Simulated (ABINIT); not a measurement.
# FeB2 (P6/mmm) in ABINIT: further runs, part 2 of 2

ABINIT 10.8.3 (patched build).

### 3 Phonons, PBEsol, collinear spin, ferromagnetic start (cell relaxed at zero pressure by an earlier run)

Contents of run.abi:

```
# Datasets
ndtset 2

# Pseudopotentials
pp_dirpath "./"
pseudos "Fe.upf, B.upf"

# Structure
acell 3*1.0 Angstrom
rprim
     3.0324618800     0.0000000000     0.0000000000
    -1.5162309400     2.6261890300     0.0000000000
     0.0000000000     0.0000000000     2.6538406200
ntypat 2
znucl 26 5
natom 3
typat 1 2 2
chkprim 0
chksymtnons 0
tolsym 1.0e-6
xred
            0.0            0.0            0.0
            2/3            1/3            1/2
            1/3            2/3            1/2

# Plane-wave basis
ecut 1224.512381 eV
ecutsm 0.5

# k points
ngkpt 8 8 8
nshiftk 1
shiftk 0.0 0.0 0.5

# Exchange and correlation
ixc -116133

# Bands and occupations
nband 20
occopt 3
tsmear 0.00183747

# Spin
nsppol 2
spinat
     0.0000000000     0.0000000000     3.0000000000
     0.0000000000     0.0000000000     0.0000000000
     0.0000000000     0.0000000000     0.0000000000

# SCF cycle
nstep 80

# Output
prteig 0
prtebands 0
prtwf 0
prtden 0
prtpot 0

# Dataset 1: ground state
kptopt1 1
tolvrs1 1.0e-15
prtwf1 1
tolwfr1 1.0e-14
nbdbuf1 4
nline1 6

# Dataset 2: response at q = 0 to atomic displacements
rfphon2 1
rfatpol2 1 3
rfdir2 1 1 1
getwfk2 1
kptopt2 2
nqpt2 1
qpt2 0.0 0.0 0.0
tolvrs2 1.0e-10
```

Contents of mrgddb.in:

```
merged_DDB
FeB2
2
runo_DS1_DDB
runo_DS2_DDB
```

Contents of anaddb.abi:

```
ddb_filepath "merged_DDB"
output_file "anaddb.abo"
outdata_prefix "ana"
asr 1
chneut 0
dipdip 0
dieflag 0
enunit 0
eivec 1
nph1l 1
qph1l 0.0 0.0 0.0 1.0
```

Potentials or basis: PseudoDojo NC SR PBEsol v0.4.1 standard.

On the command line:

```bash
mpirun --bind-to none -np 4 abinit run.abi > log 2>&1
mrgddb < mrgddb.in > mrgddb.log 2>&1
anaddb anaddb.abi > anaddb.log 2>&1
```

run.abo:

```text
.Version 10.8.3 of ABINIT
 DATASET    1 : space group P6/m m m (#191); Bravais hP (primitive hexag.)
================================================================================
 Values of the parameters that define the memory need for DATASET  1.
     intxc =       0    ionmov =       0      iscf =       7    lmnmax =       6
     lnmax =       6     mgfft =      36  mpssoang =       3    mqgrid =    3001
     natom =       3  nloc_mem =       1    nspden =       2   nspinor =       1
    nsppol =       2      nsym =      24    n1xccc =    2501    ntypat =       2
    occopt =       3   xclevel =       2
       mpw =        2079          nfft =       41472          nkpt =          40
================================================================================
================================================================================

 DATASET    2 : space group P6/m m m (#191); Bravais hP (primitive hexag.)
================================================================================
 Values of the parameters that define the memory need for DATASET  2 (RF).
     intxc =       0      iscf =       7    lmnmax =       6     lnmax =       6
     mgfft =      36  mpssoang =       3    mqgrid =    3001     natom =       3
  nloc_mem =       1    nspden =       2   nspinor =       1    nsppol =       2
      nsym =      24    n1xccc =    2501    ntypat =       2    occopt =       3
   xclevel =       2
      nfft =       41472          nkpt =         256
================================================================================
================================================================================

--------------------------------------------------------------------------------
------------- Echo of variables that govern the present computation ------------
--------------------------------------------------------------------------------
 -outvars: echo values of preprocessed input variables --------
            acell      1.8897261259E+00  1.8897261259E+00  1.8897261259E+00 Bohr
              amu      5.58470000E+01  1.08110000E+01
          chkprim           0
      chksymtnons           0
             ecut      4.50000000E+01 Hartree
           ecutsm      5.00000000E-01 Hartree
           getwfk1          0
           getwfk2          1
              ixc     -116133
           jdtset        1    2
                       outvar_i_n : Printing only first  50 k-points.
           kptopt1          1
           kptopt2          2
         kptrlatt        8    0    0      0    8    0      0    0    8
          kptrlen      4.01202556E+01
            natom           3
            nband1         20
            nband2         20
           nbdbuf1          4
           nbdbuf2          2
           ndtset           2
            ngfft          36      36      32
             nkpt1         40
             nkpt2        256
            nline1          6
            nline2          4
             nqpt1          0
             nqpt2          1
           nspden           2
           nsppol           2
            nstep          80
             nsym          24
           ntypat           2
                       prtocc : prtvol=0, do not print more k-points.
                       1.000000  1.000000  1.000000  1.000000  1.000000  1.000000
                       1.000000  1.000000  1.000000  1.000000  1.000000  0.000000
[... 416 lines left out ...]
xc                  : -2.01692454499738E+01
Ewald energy        : -8.84008176520178E+01
psp_core            :  3.30885534750477E+00
local_psp           : -1.17753026798475E+02
non_local_psp       : -6.98410452734185E+00
internal            : -1.31102075108936E+02
'-kT*entropy'       : -4.93129350919079E-04
total_energy        : -1.31102568238287E+02
total_energy_eV     : -3.56748262217211E+03
band_energy         : -9.55613733092589E+00
...

 Cartesian components of stress tensor (hartree/bohr^3)
  sigma(1 1)= -1.04791784E-05  sigma(3 2)=  0.00000000E+00
  sigma(2 2)= -1.04792828E-05  sigma(3 1)=  0.00000000E+00
  sigma(3 3)=  2.54089933E-05  sigma(2 1)=  0.00000000E+00

-Cartesian components of stress tensor (GPa)         [Pressure= -4.3646E-02 GPa]
- sigma(1 1)= -3.08308072E-01  sigma(3 2)=  0.00000000E+00
- sigma(2 2)= -3.08311144E-01  sigma(3 1)=  0.00000000E+00
- sigma(3 3)=  7.47558393E-01  sigma(2 1)=  0.00000000E+00

================================================================================
== DATASET  2 ==================================================================

--- !DatasetInfo
iteration_state: {dtset: 2, }
dimensions: {natom: 3, nkpt: 256, mband: 20, nsppol: 2, nspinor: 1, nspden: 2, mpw: 2079, }
cutoff_energies: {ecut:  45.0, pawecutdg:  -1.0, }
electrons: {nelect:   2.20000000E+01, charge:   0.00000000E+00, occopt:   3.00000000E+00, tsmear:   1.83747000E-03, }
meta: {optdriver: 1, rfphon: 1, }
...

 mkfilename : getwfk/=0, take file _WFK from output of DATASET   1.

 Real(R)+Recip(G) space primitive vectors, cartesian coordinates (Bohr,Bohr^-1):
 R(1)=  5.7305224  0.0000000  0.0000000  G(1)=  0.1745042  0.1007500  0.0000000
 R(2)= -2.8652612  4.9627780  0.0000000  G(2)=  0.0000000  0.2015000  0.0000000
 R(3)=  0.0000000  0.0000000  5.0150320  G(3)=  0.0000000  0.0000000  0.1994005
 Unit cell volume ucvol=  1.4262405E+02 bohr^3
 Angles (23,13,12)=  9.00000000E+01  9.00000000E+01  1.20000000E+02 degrees
 setup1 : take into account q-point for computing boxcut.

 getcut: wavevector=  0.0000  0.0000  0.0000  ngfft=  36  36  32
         ecut(hartree)=     45.000   => boxcut(ratio)=   2.08035
--------------------------------------------------------------------------------

 ==>  initialize data related to q vector <==

 The list of irreducible perturbations for this q vector is:
    1)    idir= 1    ipert=   1
    2)    idir= 3    ipert=   1
    3)    idir= 1    ipert=   2
    4)    idir= 3    ipert=   2

================================================================================
[... 259 lines left out ...]
 2DEtotal=    0.1797493292E+01 Ha. Also 2DEtotal=    0.489122842315E+02 eV
    (2DErelax=   -1.3536293247E+02 Ha. 2DEnonrelax=    1.3716042577E+02 Ha)
    (  non-var. 2DEtotal :    1.7974932900E+00 Ha)

================================================================================

 ---- first-order wavefunction calculations are completed ----

 ==> Compute Derivative Database <==

  Dynamical matrix, in cartesian coordinates,
   if specified in the inputs, asr has been imposed
     j1       j2             matrix element
  dir pert dir pert     real part    imaginary part

   1    1   1    1         0.0863844553         0.0000000000
   1    1   1    2        -0.0431922276         0.0000000000
   1    1   1    3        -0.0431922276        -0.0000000000

   2    1   2    1         0.0863844653        -0.0000000000
   2    1   2    2        -0.0431922327         0.0000000000
   2    1   2    3        -0.0431922327         0.0000000000
[... 25 lines left out ...]
   3    3   3    1        -0.0282565659         0.0000000000
   3    3   3    2        -0.0432091806         0.0000000000
   3    3   3    3         0.0714657464        -0.0000000000

  Phonon wavevector (reduced coordinates) :  0.00000  0.00000  0.00000
 Phonon energies in Hartree :
   0.000000E+00  0.000000E+00  0.000000E+00  1.410298E-03  1.743627E-03
   1.743627E-03  2.412244E-03  3.683623E-03  3.683623E-03
 Phonon frequencies in cm-1    :
   0.000000E+00  0.000000E+00  0.000000E+00  3.095245E+02  3.826819E+02
   3.826820E+02  5.294264E+02  8.084618E+02  8.084618E+02

== END DATASET(S) ==============================================================
================================================================================

 -outvars: echo values of variables after computation  --------
            acell      1.8897261259E+00  1.8897261259E+00  1.8897261259E+00 Bohr
           etotal1    -1.3110256824E+02
           etotal2     1.7974932916E+00
            fcart1    -5.0120297661E-28 -2.8936967281E-28 -0.0000000000E+00
                      -5.0120297661E-28  1.4468483641E-27 -0.0000000000E+00
                       1.0024059532E-27 -1.1574786913E-27 -0.0000000000E+00
            fcart2     0.0000000000E+00  0.0000000000E+00  0.0000000000E+00
                       0.0000000000E+00  0.0000000000E+00  0.0000000000E+00
                       0.0000000000E+00  0.0000000000E+00  0.0000000000E+00
            rprim      3.0324618800E+00  0.0000000000E+00  0.0000000000E+00
                      -1.5162309400E+00  2.6261890300E+00  0.0000000000E+00
                       0.0000000000E+00  0.0000000000E+00  2.6538406200E+00
           strten1    -1.0479178388E-05 -1.0479282796E-05  2.5408993328E-05
                       0.0000000000E+00  0.0000000000E+00  0.0000000000E+00
           strten2     0.0000000000E+00  0.0000000000E+00  0.0000000000E+00
                       0.0000000000E+00  0.0000000000E+00  0.0000000000E+00
           xangst      0.0000000000E+00  0.0000000000E+00  0.0000000000E+00
                       1.5162309400E+00  8.7539634333E-01  1.3269203100E+00
                       2.2222146426E-17  1.7507926867E+00  1.3269203100E+00
             xred      0.0000000000E+00  0.0000000000E+00  0.0000000000E+00
                       6.6666666667E-01  3.3333333333E-01  5.0000000000E-01
                       3.3333333333E-01  6.6666666667E-01  5.0000000000E-01
 Calculation completed.
```

Results:

- Free energy: -3567.4826 eV
- Pressure: 0.0 GPa
- Net moment: 0.74 μB per cell
- Site moments: Fe +0.70; B +0.01 μB
- Highest phonon frequency at Γ, LO-TO splitting left out: 808 cm⁻¹

Stress tensor (GPa, compression positive):
```
 0.31  0.00  0.00
 0.00  0.31  0.00
 0.00  0.00 -0.75
```

Phonon frequencies in cm⁻¹ (negative: imaginary):
```
              q point                    frequencies
(0.000, 0.000, 0.000)  0 0 0 310 383 383 529 808 808
```

Caveat: the mesh is coarse for a metal's response; this build's spin-polarised response under this functional may be imprecise; a cell with one magnetic atom can't hold antiferromagnetic order, which such compounds often take.
